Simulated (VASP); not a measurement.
# Be₂C: forms and broadenings of the independent-particle spectrum

Be₂C, Fm-3m (no. 225), 3 atoms in the cell. PBE, independent-particle dielectric function; PAW potentials C, Be (PBE set).

## Input

INCAR.step1:
```
PREC = Accurate
ENCUT = 460
ISMEAR = 0
SIGMA = 0.02
EDIFF = 1E-8
LASPH = T
KPAR = 4
LWAVE = F
LCHARG = F
LEPSILON = T
```

INCAR.step2, as INCAR.step1 but for:
```
- LWAVE = F
- LEPSILON = T
+ LWAVE = T
+ NBANDS = 44
```

INCAR.step3:
```
PREC = Accurate
ENCUT = 460
ISMEAR = 0
SIGMA = 0.02
EDIFF = 1E-7
LASPH = T
KPAR = 4
LWAVE = F
LCHARG = F
LOPTICS = T
NBANDS = 44
NEDOS = 2000
CSHIFT = 0.1
ALGO = None
NELM = 1
ISTART = 1
```

INCAR.step4, as INCAR.step3 but for:
```
+ LNABLA = T
```

INCAR.step5, as INCAR.step4 but for:
```
- LNABLA = T
+ LPEAD = T
+ IPEAD = 1
```

INCAR.step6, as INCAR.step5 but for:
```
- IPEAD = 1
+ IPEAD = 3
```

INCAR.step7 changes the same tag again: IPEAD = 4.

INCAR.step8, as INCAR.step7 but for:
```
- CSHIFT = 0.1
- LPEAD = T
- IPEAD = 4
+ CSHIFT = 0.01
```

INCAR.step9, as INCAR.step8 but for:
```
- CSHIFT = 0.01
+ CSHIFT = 0.05
```

INCAR.step10 changes the same tag again: CSHIFT = 0.2.

INCAR.step11, as INCAR.step10 but for:
```
- ISMEAR = 0
- CSHIFT = 0.2
+ ISMEAR = -5
+ CSHIFT = 0.1
```

INCAR.step12, as INCAR.step11 but for:
```
- ISMEAR = -5
- SIGMA = 0.02
+ ISMEAR = 0
+ SIGMA = 0.2
```

INCAR.step13, as INCAR.step12 but for:
```
- SIGMA = 0.2
+ SIGMA = 0.02
+ OMEGAMAX = 12
```

INCAR.step14, as INCAR.step13 but for:
```
- OMEGAMAX = 12
+ OMEGAMAX = 60
```

KPOINTS:
```
k-points
0
Gamma
  10 10 10
```

POSCAR:
```
Be2C
1.0
    0.0000000000      2.1650000000      2.1650000000
    2.1650000000      0.0000000000      2.1650000000
    2.1650000000      2.1650000000      0.0000000000
C Be
1 2
Direct
    0.0000000000      0.0000000000      0.0000000000
    0.7500000000      0.7500000000      0.7500000000
    0.2500000000      0.2500000000      0.2500000000
```

Commands (each step's output is kept before the next begins):
```
cat potpaw_PBE.64/C/POTCAR potpaw_PBE.64/Be/POTCAR > POTCAR
cp INCAR.step1 INCAR
mpirun -np 4 vasp_std > vasp.out
rm WAVECAR CHG
cp INCAR.step2 INCAR
mpirun -np 4 vasp_std > vasp.out
cp INCAR.step3 INCAR
mpirun -np 4 vasp_std > vasp.out
cp INCAR.step4 INCAR
mpirun -np 4 vasp_std > vasp.out
cp INCAR.step5 INCAR
mpirun -np 4 vasp_std > vasp.out
cp INCAR.step6 INCAR
mpirun -np 4 vasp_std > vasp.out
cp INCAR.step7 INCAR
mpirun -np 4 vasp_std > vasp.out
cp INCAR.step8 INCAR
mpirun -np 4 vasp_std > vasp.out
cp INCAR.step9 INCAR
mpirun -np 4 vasp_std > vasp.out
cp INCAR.step10 INCAR
mpirun -np 4 vasp_std > vasp.out
cp INCAR.step11 INCAR
mpirun -np 4 vasp_std > vasp.out
cp INCAR.step12 INCAR
mpirun -np 4 vasp_std > vasp.out
cp INCAR.step13 INCAR
mpirun -np 4 vasp_std > vasp.out
cp INCAR.step14 INCAR
mpirun -np 4 vasp_std > vasp.out
```

## Result

- Direct gap on the mesh (eV): 4.13
- Gap on the mesh (eV): 1.16
- Bands: 44

One ground state, settings moved in the last step alone:

| Settings | ε at zero frequency | Mean energy of the absorption, weighted by Im ε (eV) | Time (s) |
|---|---|---|---|
| longitudinal form, CSHIFT 0.1 | 7.26 | 8.64 | 2 |
| transversal form (LNABLA) | 7.05 | 8.64 | 2 |
| finite differences (LPEAD), order 1 | 7.01 | 8.85 | 2 |
| finite differences (LPEAD), order 3 | 7.24 | 8.66 | 3 |
| finite differences (LPEAD), order 4 | 7.25 | 8.65 | 4 |
| CSHIFT 0.01 | 7.26 | 8.62 | 2 |
| CSHIFT 0.05 | 7.26 | 8.62 | 2 |
| CSHIFT 0.2 | 7.26 | 8.66 | 2 |
| tetrahedron method | 7.08 | 8.85 | 3 |
| SIGMA 0.2 | 7.27 | 8.64 | 2 |
| OMEGAMAX 12, which cuts the spectrum short | 6.77 | – | 2 |
| OMEGAMAX 60 | 7.26 | 8.64 | 2 |

The mean energy covers the spectrum up to 20 eV.

On the same mesh, density-functional perturbation theory with local fields gives ε = 7.01.

Limits: The 10×10×10 mesh is coarse for a spectrum: peaks stand apart that a denser mesh merges.

VASP 6.6.1 took 59 s on 4 cores (Intel Xeon Platinum 8259CL @ 2.50GHz (Skylake/Cascade Lake)), a shared host.
